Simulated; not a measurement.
# Li2O: the effect of functional

The system is Li2O.

```
CELL_PARAMETERS angstrom
0.00000 2.29541 2.29541
2.29541 0.00000 2.29541
2.29541 2.29541 0.00000
ATOMIC_POSITIONS crystal
O 0.00000 0.00000 0.00000
Li 0.25000 0.25000 0.25000
Li 0.75000 0.75000 0.75000
```

The cell comes from a database or a generator and needn't be the stable form of this composition.

The cell isn't the ideal one: volume scaled by 0.96.

Alike in all runs:

| Item | Value |
| --- | --- |
| Program | unnamed code |
| Task | single point |
| Potentials or basis | all-electron LAPW, scalar-relativistic |
| Basis error allowed | 0.002 eV/atom |
| k mesh | 10 × 10 × 10 |
| Occupations | fermi-dirac, width 0.05 eV |
| Spin | no spin polarisation |

```tsv
functional	cutoff	gap on the mesh (eV)	pressure (GPa)
LDA	260 eV (chosen from the basis error)	4.84	-5.2
PBEsol	260 eV (chosen from the basis error)	4.87	-0.7
r2SCAN	261 eV (chosen from the basis error)	?	?
```

What does the run with functional r2SCAN give?

gap on the mesh 5.74 eV; pressure -1.0 GPa.

A k mesh can miss the band edges.

Wall times with 3 atoms in the input: PBEsol single point, 1.3 s; LDA single point, 1.3 s; r2SCAN single point, 1.6 s. They ran on 2 threads of Intel Xeon 6975P-C (Granite Rapids). This isn't a like-for-like benchmark. The hosts were shared, and the program was a development build.
